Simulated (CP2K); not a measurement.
The system is PaAs2.

```
CELL_PARAMETERS angstrom
3.96800 0.00000 0.00000
0.00000 3.96800 0.00000
0.00000 0.00000 8.12700
ATOMIC_POSITIONS crystal
Pa 0.50000 0.00000 0.26500
Pa 0.00000 0.50000 0.73500
As 0.50000 0.50000 0.00000
As 0.00000 0.00000 0.00000
As 0.50000 0.00000 0.67000
As 0.00000 0.50000 0.33000
```

- Program: CP2K 2026.2
- Task: single point
- Functional: PBE
- Potentials or basis: GTH_POTENTIALS Pa GTH-PBE-q13; POTENTIAL_UZH As GTH-PBE-q5; TZVP-MOLOPT-SR-GTH, TZVP-MOLOPT-PBE-GTH basis
- Density cutoff: 6123 eV
- k mesh: 7 × 7 × 4
- Occupations: fermi-dirac, width 0.05 eV
- Spin: no spin polarisation

On this cell: pressure 6.8 GPa; largest force 1.309 eV/Å; band gap on the k mesh none (metal or under the smearing width).

The same run follows on a disturbed copy (atoms moved at random, drawn with an rms of 0.05 Å):

```xyz
6
Lattice="3.9680 0.0000 0.0000 0.0000 3.9680 0.0000 0.0000 0.0000 8.1270" Properties=species:S:1:pos:R:3 pbc="T T T"
Pa    1.9766    0.0003    2.1206
Pa   -0.0174    2.0058    5.9811
As    1.9612    1.9480   -0.0293
As    0.0355    0.0360   -0.0138
As    1.9822    0.0277    5.4391
As    0.0057    1.9769    2.6798
```

**Question.** What does the disturbed cell give?

**Answer.** The energy (extrapolated to zero smearing) moves by +13.1 meV/atom; pressure 7.3 GPa; largest force 1.619 eV/Å; band gap on the k mesh none (metal or under the smearing width).

Forces on the atoms (eV/Å):
```
Pa   0.243 -0.167  1.509
Pa   0.088  0.109 -1.613
As   0.217  0.359  0.208
As  -0.316 -0.291 -0.001
As  -0.093 -0.129 -1.303
As  -0.140  0.120  1.200
```

Stress tensor (GPa, compression positive):
```
 7.73  0.00  0.35
 0.00  7.49 -0.23
 0.35 -0.23  6.75
```

Caveats: spin-orbit coupling is left out, which moves the levels of the heavy elements; the basis of atomic orbitals isn't converged, which shifts pressures, moduli and gaps; forces of over 1 eV/Å show positions far from the minimum, so gaps and moduli don't describe the material at rest (some runs).

Time and hardware: of two timed runs behind this (PBE single point; inputs of 6 atoms), the shorter needed 3.4 min of wall time and the longer 4.5 min, on 2 threads of Arm Neoverse V1. Launch command: `OMP_NUM_THREADS=2 cp2k.psmp -i paas2_scf.inp -o paas2_scf.out`. The hosts were shared, so the times are rough.
